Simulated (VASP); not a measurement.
Runs of VASP 6.6.1 on ZrO2. Symmetry: Pca2_1, No. 29, orthorhombic system. The conventional cell has a = 5.260 Å, b = 5.068 Å, c = 5.077 Å, α = 90.00°, β = 90.00°, γ = 90.00°. Zr (site symmetry 1) has 7 O at 2.05 to 2.26 Å as nearest neighbours. O (site symmetry 1) is surrounded by 4 Zr at 2.11 to 2.26 Å. O (site symmetry 1) has 3 Zr at 2.05 to 2.15 Å as nearest neighbours. Measurements of this composition are mostly on another form, of space group No. 14.

| level | U | other keys | gap on the mesh (eV) | pressure (GPa) | largest force (eV/Å) |
| --- | --- | --- | --- | --- | --- |
| PBE+U | Zr d U = 5 eV | - | 4.70 | (b) | 0.47 |
| PBE | - | - | 3.87 | 6.5 | 0.23 |
| PBE+U | Zr d U = 6 eV | - | 4.86 | 21.0 | 0.55 |
| PBE+U | Zr d U = 4 eV | - | 4.55 | 16.1 | 0.39 |
| PBE+U | Zr d U = 3 eV | - | 4.39 | 13.7 | 0.31 |
| PBE+U | Zr d U = 2 eV | - | 4.22 | 11.3 | (a) |
| PBE | - | PREC = Normal; NELMDL = -12 | 3.87 | 6.5 | 0.23 |
| PBE+U | Zr d U = 8 eV | - | 5.18 | 25.9 | 0.70 |

Alike in all rows: task single point; potentials or basis VASP PAW PBE potentials, release 64 (Zr_sv, O); no spin polarisation; cell as given; k mesh 4 × 4 × 4; cutoff (eV) 520; smearing fermi-dirac 0.05 eV.

Task: Fill in the values left out.

Result: (a) 0.24; (b) 18.6.

A k mesh can miss the band edges, and the runs leave out spin-orbit coupling on Zr.

Wall times with 12 atoms in the input: PBE single point (2 runs), 1.9 to 3.2 min each; PBE+U single point (6 runs), 2.2 to 3.3 min each. They ran on one MPI rank of Intel Xeon 6975P-C (Granite Rapids). Launch command: `mpirun -np 1 vasp_std > vasp.out`. Each time covers all that its run computed. The hosts were shared, so the times are rough.
